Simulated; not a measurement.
Crystal: LaNiC2.

```
La Ni C
1.0
     3.99680    0.00000    0.00000
     0.00000    2.26940    3.05973
     0.00000   -2.26940    3.05973
La Ni C
1 1 2
Direct
  0.00000 0.00054 0.00054
  0.50000 0.61158 0.61158
  0.50000 0.15180 0.45108
  0.50000 0.45108 0.15180
```

The cell is a database's computed one.

- Program: an electronic-structure code
- Task: relaxation of cell and atoms
- Functional: RPBE
- Potentials or basis: built-in PAW
- Cutoff: 420 eV (not typed: the program's choice for these potentials)
- k mesh: 7 × 7 × 7
- Occupations: fermi-dirac, width 0.05 eV
- Spin: collinear spin, ferromagnetic start
- Starting moments: [0.0, 1.0, 0.0, 0.0] μB

At the start: volume 13.88 Å³/atom.

Question: How do energy, volume and symmetry change on relaxing?

Answer: It ends after 7 steps and the volume is 14.34 Å³/atom (+3.3 %); space group Amm2 (No. 38, to 0.05 Å); moment 0.00 μB per cell.

Step by step:
```tsv
step	energy change (eV)	largest force (eV/Å)	volume (Å³)
1	0.0000	0.2477	55.51
2	-0.0227	0.0732	57.21
3	-0.0250	0.0462	57.31
4	-0.0254	0.0091	57.33
5	-0.0276	0.0084	57.33
6	-0.0276	0.0004	57.34
7	-0.0277	0.0004	57.34
```

Final structure:
```
La Ni C
1.0
     4.02502    0.00000    0.00000
     0.00000    2.29979    3.09734
     0.00000   -2.29979    3.09734
La Ni C
1 1 2
Direct
  0.00000 0.99975 0.99975
  0.50000 0.61261 0.61261
  0.50000 0.15282 0.44982
  0.50000 0.44982 0.15282
```

Caveat: the plane-wave basis is chosen anew once the cell has moved, so the energies of steps on either side of that aren't comparable; the PAW data sets come from PBE, with cores solved anew for the run's functional, which leaves a small shift of forces and pressure; the starting moments weren't kept.

The RPBE cell relaxation behind this (4 atoms in its input) took 53 s on 2 threads of Intel Xeon 6975P-C (Granite Rapids), with a peak memory of 0.52 GiB. Command: `dft run input.yaml --threads 2 --pin off --max-ram 5632MiB --backend cpu --events-out ev --progress --plain --runs-dir out`. The host was shared, so the time is rough. The program was a development build.
